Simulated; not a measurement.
**How much do the gradients of Te₂W depend on the method?**

Cell: a COD entry, its atoms then relaxed with PBE in this cell.

Space group Pmn2_1 (No. 31); a = 3.4960, b = 6.2820, c = 14.0700 Å.

| site | Wyckoff | site symmetry | x | y | z |
| --- | --- | --- | --- | --- | --- |
| Te1 | 2a | m.. | 0.5000 | 0.7033 | 0.9038 |
| Te3 | 2a | m.. | 0.0000 | 0.6463 | 0.6565 |
| Te5 | 2a | m.. | 0.5000 | 0.1506 | 0.6109 |
| Te7 | 2a | m.. | 0.0000 | 0.1969 | 0.8583 |
| W9 | 2a | m.. | 0.0000 | 0.4539 | 0.0152 |
| W11 | 2a | m.. | 0.5000 | 0.0987 | 0.9996 |

One atom of each set is listed.

First run. Level of theory: DFT, PBE, plane waves and PAW, scalar-relativistic, 420 eV cutoff, Γ-centred 12×7×3 k-points, Fermi–Dirac smearing 0.05 eV.

```csv
site,V_zz (10²¹ V/m²),η
Te1,-21.5,0.94
Te3,11.06,0.99
Te5,-21.8,0.94
Te7,11.33,0.83
W9,-16.39,0.75
W11,-16.81,0.76
```

Second run. The same atoms and settings, except that the functional is PBEsol.

(1) What does the second run give?

Answers

(1) 

```csv
site,V_zz,η,change of V_zz
Te1,-20.8,0.97,+0.74
Te3,-10.96,0.95,–
Te5,-21.0,0.96,+0.74
Te7,10.96,0.88,-0.37
W9,-16.28,0.75,+0.11
W11,-16.70,0.76,+0.11
```

The largest change of V_zz along a kept axis is on Te1, from -21.5 to -20.8. In per cent, |V_zz| changes by -3 on Te, -1 on W (all sites that start above 2, bar those whose gradient vanishes or changes sign or whose main axis turns by over 40°). On Te3 the largest principal value lies along another axis in the second run, so the two V_zz can't be compared directly.

The run finds no gap above 0.1 eV (a metal, or nearly one), so the gradients can move by 10 % or more with the k-mesh. Without spin–orbit coupling the gradients at and beside Te and W can be off by some per cent, at some sites by more.
For the second run: The largest force is 0.3 eV/Å, so the atoms aren't at the calculated equilibrium and relaxing them would move these values.

Of two timed runs behind this (inputs of 12 atoms), the shorter took 48 s of wall time and the longer 93 s, on 4 threads of Intel Xeon Platinum 8375C (Ice Lake). Launch command: `dft run input.yaml --threads 4 --pin off --max-ram 8192MiB --backend cpu --events-out ev --progress --plain --runs-dir out`. The hosts were shared, and the program was a development build.
